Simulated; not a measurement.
The cell is COD entry 1011078, as deposited and not checked against the literature; nothing was relaxed. It is an old determination, and later ones may differ. The listed cell was then made from it by scaling, straining or moving an atom.

An input for HgI: DFT, LDA, all-electron PAW with datasets made for the crystal, scalar-relativistic.

Command: `dft run input.yaml --threads 1 --pin off --max-ram 4096MiB --backend cpu --events-out ev --progress --plain --runs-dir out` The run took 27 s on 1 thread of Arm Neoverse V1, with other jobs on the host, peak memory 0.75 GiB.

```yaml
crystal:
  lattice:
    - [-2.4267526811, 2.4267526811, 5.7265444366]
    - [2.4267526811, -2.4267526811, 5.7265444366]
    - [2.4267526811, 2.4267526811, -5.7265444366]
  atoms:
    - { symbol: Hg, position: [0.116, 0.116, 0.0] }
    - { symbol: Hg, position: [0.884, 0.884, 0.0] }
    - { symbol: I, position: [0.347, 0.347, 0.0] }
    - { symbol: I, position: [0.653, 0.653, 0.0] }
kpoints:
  mp_grid: { grid: [8, 8, 8] }
scf:
  occupations: { method: fermi_dirac, width: 0.02 }
hamiltonian:
  xc: lda
  pseudopotentials: { kind: all_electron, datasets: crystal }
output:
  forces: true
  stress: true
  eigenvalues: true
  efg: { contact_densities: true }
```

Set-up and iterations as logged by the program (the results part is left out, to be predicted):

```
hamiltonian.pseudopotentials.datasets: crystal makes datasets for this crystal and solves the spheres of its atoms anew in each pass: cutoff 260.0 eV, the density's 1040.0 eV; for an error of 0.50 meV an atom under PBE, 2.0 meV for the cell; an energy difference from a run of another recipe may be off by several times the error for the cell, under r2SCAN by more, where some 0.1 meV an atom stays at smaller errors; I in spheres of 1.312 Å, 7 of its electrons in bands, 10 on its site; Hg in spheres of 1.328 Å, 12 of its electrons in bands, 8 on its site; only band paths and densities of states list, in semicore columns, the levels of the semicore shells that are solved separately: 4d of I, 5s of Hg, 5p of Hg
Engine: dft
Pseudopotentials: kind: all_electron
Pseudopotential: Hg, paw, valence charge 20, recommended cutoff 260 eV (normal), Koelling and Harmon's equation, gaussian nucleus
Pseudopotential: I, paw, valence charge 17, recommended cutoff 260 eV (normal), Koelling and Harmon's equation, gaussian nucleus
Functional definition: SPW92
  exchange = slater_x
  correlation = pw_c
Crystal: 4 atoms, lattice volume = 134.897 Å³
Basis set: ecut = 260 eV, 1299 PW (Γ)
Bands: 23, of which v1, the nominal top of the filled ones, is band 19 counted from 1 (18 counted from 0)
Symmetry: 16 space group operations
Space group: I4/mmm (ITA 139), of the structure as read, at distance tolerance 5.1e-5 Å
k-points: 59 of 512
Non-local potential: Hg, projectors of the file, l = 0: 1, l = 1: 1, l = 2: 2
Non-local potential: I, projectors of the file, l = 0: 1, l = 1: 1
PAW form: soft (Blöchl's): semilocal exchange-correlation on the pseudo side does not see the compensation charge
PAW one-centre angular grid: Hg, 590 points (default); XC on its mesh's 1801 points in the sphere
PAW one-centre angular grid: I, 110 points (default); XC on its mesh's 1843 points in the sphere
Initial density: superposition of atomic densities (neutral atoms: chi_scale 0, normalization atom)
Initial wavefunctions: pseudopotential atomic-orbital guess
Functional: x = slater, c = lda
iter 1 solved again at ethr=4.01e-3 eV; its pass at ethr=1.00e-1 eV (dr2=1.53e0 eV) is discarded
SCF iter   1: F=—  HF=-1454049.339119 eV  |F-HF|=—  |Δ(HF+E_count)|=         —  Δρ=2.42e-2  dr2=1.42e0  ethr=4.01e-3  ⟨swp⟩=5.3  Hψ=7573  notcnv=0
SCF iter   2: F=—  HF=-1454048.934679 eV  |F-HF|=—  |Δ(HF+E_count)|=   4.04e-1  Δρ=1.08e-2  dr2=2.70e-1  ethr=3.73e-3  ⟨swp⟩=3.1  Hψ=2918  notcnv=0  defer=2
iter 3 solved again at ethr=2.19e-5 eV; its pass at ethr=7.10e-4 eV (dr2=8.32e-3 eV) is discarded
SCF iter   3: F=—  HF=-1454048.828919 eV  |F-HF|=—  |Δ(HF+E_count)|=   1.06e-1  Δρ=2.54e-3  dr2=8.29e-3  ethr=2.19e-5  ⟨swp⟩=2.8  Hψ=6570  notcnv=0  defer=2
SCF iter   4: F=—  HF=-1454048.827381 eV  |F-HF|=—  |Δ(HF+E_count)|=   1.54e-3  Δρ=1.60e-3  dr2=2.54e-3  ethr=2.18e-5  ⟨swp⟩=3.0  Hψ=3177  notcnv=0  defer=1
SCF iter   5: F=—  HF=-1454048.827560 eV  |F-HF|=—  |Δ(HF+E_count)|=   1.79e-4  Δρ=4.31e-4  dr2=2.65e-4  ethr=6.68e-6  ⟨swp⟩=3.0  Hψ=3191  notcnv=0  defer=1
SCF iter   6: F=—  HF=-1454048.827426 eV  |F-HF|=—  |Δ(HF+E_count)|=   1.33e-4  Δρ=1.17e-4  dr2=2.25e-5  ethr=6.97e-7  ⟨swp⟩=2.5  Hψ=2534  notcnv=0  defer=1
SCF iter   7: F=—  HF=-1454048.827423 eV  |F-HF|=—  |Δ(HF+E_count)|=   2.96e-6  Δρ=6.77e-5  dr2=6.92e-6  ethr=5.91e-8  ⟨swp⟩=3.0  Hψ=2660  notcnv=0  defer=1
SCF iter   8: F=—  HF=-1454048.827423 eV  |F-HF|=—  |Δ(HF+E_count)|=   4.07e-7  Δρ=2.60e-5  dr2=8.28e-7  ethr=1.82e-8  ⟨swp⟩=3.0  Hψ=3299  notcnv=0  defer=1
SCF iter   9: F=—  HF=-1454048.827423 eV  |F-HF|=—  |Δ(HF+E_count)|=   1.25e-7  Δρ=9.05e-6  dr2=1.03e-7  ethr=2.18e-9  ⟨swp⟩=2.1  Hψ=2488  notcnv=0
SCF iter  10: F=-1454048.827423 eV  HF=-1454048.827423 eV  |F-HF|=2.33e-10  |Δ(HF+E_count)|=   4.66e-9  Δρ=8.54e-7  dr2=1.45e-9  ethr=2.70e-10  ⟨swp⟩=3.0  Hψ=2948  notcnv=0
```

**Question.** What pressure will this run report?

**Answer.** -0.08 GPa (positive in compression).

**Question.** How large will the largest force be?

**Answer.** 1.000 eV/Å.
